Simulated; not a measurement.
## NMR crystallography of MgAl2S4: given against relaxed positions

Start: an entry of the Crystallography Open Database (COD), atoms as given.

```cif
data_MgAl2S4
_symmetry_space_group_name_H-M 'Pnma'
_symmetry_Int_Tables_number 62
_cell_length_a 12.5110
_cell_length_b 7.2200
_cell_length_c 5.9210
_cell_angle_alpha 90.000
_cell_angle_beta 90.000
_cell_angle_gamma 90.000
loop_
_atom_site_label
_atom_site_type_symbol
_atom_site_symmetry_multiplicity
_atom_site_Wyckoff_symbol
_atom_site_fract_x
_atom_site_fract_y
_atom_site_fract_z
Mg Mg 4 c 0.2658 0.2500 0.9971
Al5 Al 4 c 0.0854 0.2500 0.4117
Al9 Al 4 a 0.0000 0.0000 0.0000
S13 S 8 d 0.1578 0.0044 0.2396
S21 S 4 c 0.4260 0.2500 0.2713
S25 S 4 c 0.0844 0.2500 0.7869
```

One atom of each set is listed.

All values are calculated (DFT, PBE, plane waves and PAW, scalar-relativistic, 420 eV cutoff, Γ-centred 3×4×5 k-points, Fermi–Dirac smearing 0.02 eV), not measured.

The largest force at the start is 0.17 eV/Å. Relaxing the ions at fixed cell moves them by 0.015 Å at most (atom 16, S) and 0.011 Å rms. End positions:

Mg (0.2653, 0.2500, 0.9986)
Al5 (0.0851, 0.2500, 0.4097)
Al9 (0.0000, 0.0000, 0.0000)
S13 (0.1588, 0.0037, 0.2387)
S21 (0.4251, 0.2500, 0.2712)
S25 (0.0844, 0.2500, 0.7877)

```
site  moved (Å)                        first shell before                         first shell after  V_zz before (10²¹ V/m²)  η before
  Mg      0.011                        6 S at 2.57–2.65 Å                        6 S at 2.57–2.64 Å                    -0.12      0.44
 Al5      0.012                        4 S at 2.22–2.27 Å                        4 S at 2.24–2.27 Å                     1.07      0.49
 Al9      0.000                        6 S at 2.43–2.44 Å                             6 S at 2.44 Å                    -0.55      0.98
 S13      0.015  2 Al at 2.24–2.43 Å, 2 Mg at 2.57–2.65 Å  2 Al at 2.24–2.44 Å, 2 Mg at 2.57–2.64 Å                    -3.96      0.48
 S21      0.011       3 Al at 2.27–2.44 Å, 1 Mg at 2.58 Å       3 Al at 2.27–2.44 Å, 1 Mg at 2.57 Å                    -0.90      0.01
 S25      0.005       3 Al at 2.22–2.44 Å, 1 Mg at 2.59 Å       3 Al at 2.24–2.44 Å, 1 Mg at 2.58 Å                    -5.43      0.93
```

(1) How do the gradients change?

## Answers

(1) 

```csv
site,V_zz after,η after,change of V_zz
Mg,-0.11,0.44,+0.01
Al5,0.90,0.38,-0.17
Al9,-0.49,0.81,+0.06
S13,-4.06,0.38,-0.10
S21,-0.70,0.15,+0.20
S25,-5.57,0.93,-0.14
```

The largest change of V_zz is on S21, from -0.90 to -0.70. In per cent, |V_zz| changes by -16 to -11 on Al, -22 to +3 on S (all sites that start above 0.5). Where |V_zz| stays above 0.1, η moves most on Al9, from 0.98 to 0.81.

Timing: of two timed runs behind this (inputs of 28 atoms), the shorter took 40 s of wall time and the longer 89 s, on one thread of AMD EPYC 9R45 (Zen 5). Launch command: `dft run input.yaml --threads 1 --pin off --max-ram 3072MiB --backend cpu --events-out ev --progress --plain --runs-dir out`. The hosts were shared, and the program was a development build.
